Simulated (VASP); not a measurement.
TlCl:

```xyz
2
Lattice="0.0000 3.2196 3.2196 3.2196 0.0000 3.2196 3.2196 3.2196 0.0000" Properties=species:S:1:pos:R:3 pbc="T T T"
Tl    0.0000    0.0000    0.0000
Cl    3.2196    3.2196    3.2196
```

The cell comes from a database or a generator and needn't be the stable form of this composition.

| Item | Value |
| --- | --- |
| Program | VASP 6.6.1 |
| Task | relaxation of cell and atoms |
| Functional | PBEsol |
| Potentials or basis | VASP PAW PBE potentials, release 64 (Tl_d, Cl) |
| Cutoff | 600 eV |
| k mesh | 8 × 8 × 8 |
| Occupations | gaussian, width 0.02 eV |
| Spin | no spin polarisation |

At the start: pressure -1.0 GPa; volume 33.37 Å³/atom.

**Question.** Where does the relaxation end?

**Answer.** Over 3 steps the energy falls by 5.4 meV/atom and the volume is 31.74 Å³/atom (-4.9 %); space group Fm-3m (No. 225, to 0.05 Å).

The path:
| step | energy change (eV) | largest force (eV/Å) | pressure (GPa) | volume (Å³) |
| --- | --- | --- | --- | --- |
| 1 | 0.0000 | 0.0000 | -1.03 | 66.74 |
| 2 | -0.0093 | 0.0000 | -0.41 | 64.68 |
| 3 | -0.0109 | 0.0000 | 0.01 | 63.48 |

Final structure:
```
CELL_PARAMETERS angstrom
0.00000 3.16626 3.16626
3.16626 0.00000 3.16626
3.16626 3.16626 0.00000
ATOMIC_POSITIONS crystal
Tl 0.00000 0.00000 0.00000
Cl 0.50000 0.50000 0.50000
```

Caveat: the PAW data sets were made with another functional, which shifts forces and pressure a little.

Timing: the PBEsol cell relaxation behind this (2 atoms in its input) took 61 s of wall time on one MPI rank of Intel Xeon Platinum 8559C (Emerald Rapids). Launch command: `mpirun -np 1 vasp_std > vasp.out`. The host was shared with other jobs.
